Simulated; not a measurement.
## ZnO: frozen-core PAW against all-electron methods

```
Zn O
1.0
     3.24940   -0.04874   -0.04874
    -1.66691    2.83843   -0.01784
    -0.07806   -0.07806    5.20380
Zn O
2 2
Direct
  0.33333 0.66667 0.00000
  0.66667 0.33333 0.50000
  0.33333 0.66667 0.38210
  0.66667 0.33333 0.88210
```

Atoms are numbered in the order listed.

The geometry is COD entry 9004178, unchecked; take it as a test cell. The listed cell was then made from it by scaling, straining or moving an atom.

Methods: DFT, LDA, PAW with the program's default frozen-core files, scalar-relativistic; DFT, LDA, all-electron PAW with datasets made for the crystal, scalar-relativistic; DFT, LDA, all-electron LAPW, scalar-relativistic.

For PAW: a Γ-centred 11×11×6 k mesh, Fermi–Dirac smearing of 0.02 eV, cutoff 420 eV, no spin polarisation; the PAW files were made with PBE, and the program remakes their frozen cores for this functional. The crystal-made all-electron datasets (AE datasets) take a cutoff of 480 eV at this cell. LAPW targets a basis error of 0.5 meV/atom. The runs share mesh, smearing and spin set-up. Plane-wave (PAW) pressures include the program's estimate of the Pulay term.

Stress and pressure are positive in compression.

The change that made this cell: equal xy, yz and zx engineering shear strains of -3 %.

```
                             quantity     PAW  AE datasets    LAPW
                       pressure (GPa)   -6.87        -6.85   -6.85
                      stress xx (GPa)   -7.01        -6.98   -6.98
                      stress yy (GPa)   -7.10        -7.07   -7.07
                      stress zz (GPa)   -6.51        -6.50   -6.50
                      stress yz (GPa)    1.68         1.68    1.68
                      stress xz (GPa)    1.69         1.69    1.69
                      stress xy (GPa)    2.61         2.62    2.62
               force on Zn1, x (eV/Å)   0.314        0.317   0.317
               force on Zn2, y (eV/Å)   0.111        0.113   0.113
                force on O3, y (eV/Å)  -0.111       -0.112  -0.112
                force on O4, x (eV/Å)  -0.345       -0.349  -0.349
                        band gap (eV)   0.665        0.676   0.676
field gradient Vzz at Zn1 (10²¹ V/m²)   -1.76        -1.73       –
field gradient Vzz at Zn2 (10²¹ V/m²)    1.31         1.29       –
 field gradient Vzz at O3 (10²¹ V/m²)   -0.95        -0.94       –
 field gradient Vzz at O4 (10²¹ V/m²)   -0.70        -0.69       –
```

PAW's pressure differs from the LAPW value by -0.02 GPa.

Cost: 3 timed runs behind this (inputs of 4 atoms) needed 47 s to 11 min of wall time each, on one thread of Arm Neoverse V1. Launch command: `dft run input.yaml --threads 1 --pin off --max-ram 6144MiB --backend cpu --events-out ev --progress --plain --runs-dir out`. The hosts were shared, so the times are rough. The program was a development build.
